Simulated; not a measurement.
Runs of the program on Mg. It takes space group P6_3/mmc (No. 194, hexagonal). Conventional cell: a = 3.209 Å, b = 3.209 Å, c = 5.210 Å, α = 90.00°, β = 90.00°, γ = 120.00°. Around Mg (site symmetry -6m2) lie 12 Mg at 3.20 to 3.21 Å.

| task | level | cell | k mesh | cutoff (eV) | smearing | basis error allowed | mesh quality | gap on the mesh (eV) | pressure (GPa) | relaxed volume (Å³/atom) |
| --- | --- | --- | --- | --- | --- | --- | --- | --- | --- | --- |
| single point | PBE | as given | 6 × 6 × 3 | 80 | fermi-dirac 0.03 eV | 0.004 eV/atom | coarse | none | -0.4 | - |
| single point | PBE | as given | 10 × 10 × 5 | 104 | gaussian 0.019 eV | 0.001 eV/atom | not flagged | none | -0.5 | - |
| relaxation of cell and atoms | RPBE+D3(BJ) | relaxed | 10 × 10 × 5 | - | fermi-dirac 0.05 eV | 0.001 eV/atom | not flagged | - | 0.0 | 16.78 |
| phonons | LDA | as given | 7 × 7 × 4 | 115 | fermi-dirac 0.05 eV | 0.001 eV/atom | coarse | none | - | - |
| phonons | PBE | as given | 7 × 7 × 4 | 114 | fermi-dirac 0.05 eV | 0.001 eV/atom | coarse | none | - | - |
| relaxation of cell and atoms | BLYP | relaxed | 10 × 10 × 5 | - | fermi-dirac 0.05 eV | 0.001 eV/atom | not flagged | - | 0.0 | (a) |
| relaxation of cell and atoms | revPBE+D4 | relaxed | 10 × 10 × 5 | - | fermi-dirac 0.05 eV | 0.001 eV/atom | not flagged | - | 0.0 | (b) |

Alike in all rows: potentials or basis all-electron LAPW, scalar-relativistic; no spin polarisation.

Q: Estimate the missing entries.

A: (a) 23.59; (b) 23.25.

Caveats: some runs use coarse meshes; the k mesh is thin for a metal, which can move the energy by tens of meV per atom (some runs); a metal's response needs a denser mesh (some runs); the volume moved by over 15 % (some runs); the volume moved by -28 % from the deposited cell, more than functionals usually miss (some runs).

A gap of «none» marks a metal or a gap under the smearing width.

Wall-clock times: PBE single point (2 runs, 2 atoms), 1.1 to 3.5 s each; LDA phonon run, 12 s; PBE phonon run, 12 s; RPBE+D3(BJ) cell relaxation (2 atoms), 14 s; BLYP cell relaxation (2 atoms), 18 s; revPBE+D4 cell relaxation (2 atoms), 67 s. They ran on one thread of Arm Neoverse N1. Launch command: `dft run input.yaml --threads 1 --pin off --max-ram 3072MiB --backend cpu --events-out ev --progress --plain --runs-dir out`. This isn't a like-for-like benchmark. The hosts were shared, so the times are rough. The program was a development build.
